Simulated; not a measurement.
Task: a convergence test of the plane-wave cutoff of CaMg₅, space group R32, with the program, Python API. Give the script and its output. Level of theory (first run): PBEsol, PAW, cutoff 250 eV, 5×5×5 k-points, Fermi-Dirac smearing of 0.1 eV. The script varies cutoff (eV): 250, 300, 350, 400.

```
Ca Mg
1.0
     2.82968    1.63372    5.61878
    -2.82968    1.63372    5.61878
     0.00000   -3.26744    5.61878
Ca Mg
1 5
Direct
  0.50000 0.50000 0.50000
  0.32882 0.00000 0.67118
  0.16588 0.16588 0.16588
  0.67118 0.32882 0.00000
  0.00000 0.67118 0.32882
  0.83412 0.83412 0.83412
```

`camg5_ecut.py`:
```python
'''Convergence of CaMg5 with the plane-wave cutoff.'''

import dft as az
from ase import Atoms
from tabulate import tabulate

SMEARING = 'fermi_dirac'
FUNCTIONAL = 'pbesol'

atoms = Atoms(
    ['Ca', 'Mg', 'Mg', 'Mg', 'Mg', 'Mg'],
    scaled_positions=[
        (0.5, 0.5, 0.5),
        (0.328824, 0.0, 0.671176),
        (0.165883, 0.165883, 0.165883),
        (0.671176, 0.328824, 0.0),
        (0.0, 0.671176, 0.328824),
        (0.834117, 0.834117, 0.834117),
    ],
    cell=[
        (2.829684, 1.633719, 5.618778),
        (-2.829684, 1.633719, 5.618778),
        (0.0, -3.267438, 5.618778),
    ],
    pbc=True,
)
xtal = az.Crystal.from_ase(atoms)

calculation = (
    xtal.calculation()
    .kpoints(5)
    .occupations(SMEARING)  # fractional filling near the Fermi level
    .functional(FUNCTIONAL)
)

rows = []
for value in [250, 300, 350, 400]:
    report = calculation.basis(value).run().report
    rows.append((value, report['free_energy_ev'] / len(report['lattice']['sites']), report['n_iterations'], report['n_pw']))

print(tabulate(rows, headers=['cutoff (eV)', 'F/atom (eV)', 'iterations', 'plane waves'], floatfmt='.4f', tablefmt='github'))

# differences from the last row
for row in rows[:-1]:
    shift = 1000 * (row[1] - rows[-1][1])
    print(f'{row[0]}: {shift:+.2f} meV/atom' + ('  (within 1 meV)' if abs(shift) < 1 else ''))
```

Output of `python camg5_ecut.py`:
```text
DeckWarning: basis.ecutwfc = 250 eV is below the records' recommended 420 eV, and the density's cutoff is lower with it unless basis.ecutrho_ratio is high enough to keep the records' density cutoff: compare with a run at a higher cutoff
DeckWarning: basis.ecutwfc = 300 eV is below the records' recommended 420 eV, and the density's cutoff is lower with it unless basis.ecutrho_ratio is high enough to keep the records' density cutoff: compare with a run at a higher cutoff
DeckWarning: basis.ecutwfc = 350 eV is below the records' recommended 420 eV, and the density's cutoff is lower with it unless basis.ecutrho_ratio is high enough to keep the records' density cutoff: compare with a run at a higher cutoff
DeckWarning: basis.ecutwfc = 400 eV is below the records' recommended 420 eV, and the density's cutoff is lower with it unless basis.ecutrho_ratio is high enough to keep the records' density cutoff: compare with a run at a higher cutoff
|   cutoff (eV) |   F/atom (eV) |   iterations |   plane waves |
|---------------|---------------|--------------|---------------|
|           250 |    -1892.1305 |            7 |          1413 |
|           300 |    -1892.3130 |            7 |          1803 |
|           350 |    -1892.3320 |            7 |          2309 |
|           400 |    -1892.3330 |            7 |          2845 |
250: +202.59 meV/atom
300: +19.99 meV/atom
350: +1.08 meV/atom
```
(Warnings from the package without file and line.)

Caveats:
- For a metal this k-point mesh is coarse: on a finer one energies can move by several to tens of meV an atom and pressures by half a GPa or more, differences at one mesh by less.
- This cell is a computed structure, which may not be the phase found in nature.
- Shifts are counted from the last row, which is itself no proven limit.
- Hardware and time: 20 s on 1 thread of Arm Neoverse V2 (shared host), peak memory 0.43 GiB.
